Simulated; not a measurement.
# AgCl: pressure and energy less free atoms against volume per atom

Periodic Kohn-Sham DFT of a crystal at fixed atoms; pressure and stress are positive in compression; the energy is the free energy less that of spherical unpolarised free atoms; site moments are those in the method's own spheres, positive along +z. The results are calculated, by an electronic-structure code.

Cell of the first row (space group Cmcm, No. 63):
```
cell vectors (Å)
   1.8327    -5.4432     0.0000
   1.8327     5.4432     0.0000
   0.0000     0.0000     3.8439
atoms (fractions of the cell vectors)
Ag  0.39656  0.60344  0.75000
Ag  0.60344  0.39656  0.25000
Cl  0.86545  0.13455  0.25000
Cl  0.13455  0.86545  0.75000
```

Settings of every row: method all-electron LAPW; functional PBE; relativity scalar; k mesh 9x9x8; filling fermi-dirac; smearing width 0.03 eV; basis error target 1 meV/atom; nucleus gaussian.

Atom start moment: 0 on all atoms.

Limits: the cell comes from a prototype or a list of computed structures and needn't be the stable phase.

```
row  volume per atom (Å³)  pressure (GPa)  energy less free atoms (eV/atom)
  1                19.173           5.721                           -2.6191
  2                19.581               ?                                 ?
  3                19.989           2.879                           -2.6407
  4                20.193            2.27                           -2.6439
  5                20.397           1.698                           -2.6465
  6                20.601            1.16                           -2.6483
  7                20.805           0.654                           -2.6494
  8                21.213           -0.27                           -2.6499
  9                21.621          -1.087                           -2.6481
```

Question: what pressure and energy less free atoms should row 2 give?

Worked fit of pressure. Take u = (V_r/V)^(2/3) − 1 with V_r = 20.499 Å³ an atom, which is twice the finite (Eulerian) strain; such expansions in the strain, on which the Birch-Murnaghan equation of state is built, carry the rest volume and the bulk modulus. The shown rows have u = 0.04559, 0.01694, 0.01008, 0.00333, -0.0033, -0.00983, -0.02257, -0.0349. Least squares give pressure = 1.4249 + 81.093 × u + 273.02 × u² + 334 × u³ GPa; a parabola predicts inner rows, each left out in turn, worse (root mean square 0.005 against 0.00047 GPa). All shown rows lie on it to the printed digit. The pressure vanishes at u = -0.0187, or V = 21.09 Å³ an atom, and there the bulk modulus at fixed shape and fractions is B = −V dP/dV = (2/3)(1 + u) dP/du = 46.6 GPa. Letting shape and atoms relax would as a rule lower it, by much in layered, chain or molecular crystals. The withheld row has u = 0.03102, so the fit gives 1.4249 + 81.093 × (0.03102) + 273.02 × (0.03102)² + 334 × (0.03102)³ = 4.213 GPa.

The calculation gave 4.213 GPa. The fit meets it to the printed digit.

Worked fit of energy less free atoms. Take u = (V_r/V)^(2/3) − 1 with V_r = 20.499 Å³ an atom, which is twice the finite (Eulerian) strain; such expansions in the strain, on which the Birch-Murnaghan equation of state is built, carry the rest volume and the bulk modulus. The shown rows have u = 0.04559, 0.01694, 0.01008, 0.00333, -0.0033, -0.00983, -0.02257, -0.0349. Least squares give energy less free atoms = −2.64746 + 0.2731 × u + 7.454 × u² + 4.4 × u³ eV/atom; a parabola predicts inner rows, each left out in turn, worse (root mean square 7.6e-05 against 4.6e-05 eV/atom). All shown rows lie on it to the printed digit. Its lowest point lies at u = -0.0186, or V = 21.09 Å³ an atom, and the curvature there gives the bulk modulus at fixed shape and fractions, B = (4/9)(1 + u)² E″(u)/V = 46.9 GPa. Letting shape and atoms relax would as a rule lower it, by much in layered, chain or molecular crystals. The withheld row has u = 0.03102, so the fit gives −2.64746 + 0.2731 × (0.03102) + 7.454 × (0.03102)² + 4.4 × (0.03102)³ = -2.6317 eV/atom.

The calculation gave -2.6317 eV/atom. The fit meets it to the printed digit.

Time and hardware: 9 timed runs behind this (inputs of 4 atoms) took 74 to 99 s of wall time each (median 82 s), on one thread of Intel Xeon Platinum 8375C (Ice Lake) or Intel Xeon Platinum 8488C (Sapphire Rapids). Launch command: `dft run input.yaml --threads 1 --pin off --max-ram 6144MiB --backend cpu --events-out ev --progress --plain --runs-dir out`. The hosts were shared, and the program was a development build.
